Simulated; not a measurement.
# Th: energy and pressure over a range of volumes

An exercise on one series of results from a longer session: the logs are not shown, and one member is left open.

Computed with an electronic-structure code (DFT PBE, scalar-relativistic, unless a step's input says otherwise).

## The system as given

The structure is cubic, space group Im-3m (No. 229). The conventional cell has a = 4.110 Å, b = 4.110 Å, c = 4.110 Å, α = 90.00°, β = 90.00°, γ = 90.00°. Around Th (site symmetry m-3m) lie 8 Th at 3.56 Å.

As a file:

```
CELL_PARAMETERS angstrom
-2.05500 2.05500 2.05500
2.05500 -2.05500 2.05500
2.05500 2.05500 -2.05500
ATOMIC_POSITIONS crystal
Th 0.00000 0.00000 0.00000
```

Structure: COD 9008553, as refined from experiment and not relaxed.

Set-up of the first run:

input.yaml

```yaml
crystal:
  lattice:
    - [-2.0134063138, 2.0134063138, 2.0134063138]
    - [2.0134063138, -2.0134063138, 2.0134063138]
    - [2.0134063138, 2.0134063138, -2.0134063138]
  atoms:
    - { symbol: Th, position: [0.0, 0.0, 0.0] }
kpoints:
  mp_grid: { grid: [13, 13, 13] }
scf:
  occupations: { method: fermi_dirac, width: 0.03 }
hamiltonian:
  xc: pbe
  pseudopotentials: { kind: all_electron, lapw: { basis_error: 0.0005 } }
output:
  forces: true
  stress: true
  eigenvalues: true
```

Among the steps run: Volume × 0.9405, LAPW; Volume × 0.9405, PAW; Volume × 0.9405, crystal datasets; Volume × 0.97, LAPW; Volume × 0.97, PAW; Volume × 1.03, LAPW; Volume × 1.03, PAW; Volume × 1.06, LAPW; Volume × 1.06, PAW; Volume × 1.06, crystal datasets.

One table of the session follows, with a row left open; its other results are not shown here.

```
          method  volume (Å³/atom)  pressure (GPa)
            LAPW            32.648           -0.61
            LAPW            33.672           -2.23
            LAPW            34.713           -3.65
            LAPW            35.755           -4.89
            LAPW            36.796           -5.96
             PAW            32.648           -0.67
             PAW            33.672           -2.29
             PAW            34.713               ?
             PAW            35.755           -4.94
             PAW            36.796           -6.01
crystal datasets            32.648           -0.61
crystal datasets            34.713           -3.65
crystal datasets            36.796           -5.96
```

Q: Estimate the row for PAW, 34.713 from the others.

**Answer.** pressure (GPa): -3.71. In the column «pressure (GPa)» it lies between LAPW, 35.755 (-4.89) and LAPW, 34.713 (-3.65).

To keep in mind: Warnings in the runs' records: gradients without spin orbit, crystal datasets made.

Time and hardware: 13 timed runs behind this took 3.2 to 9.6 s of wall time each (median 5.9 s), on one thread (processor not recorded). The program was a development build.
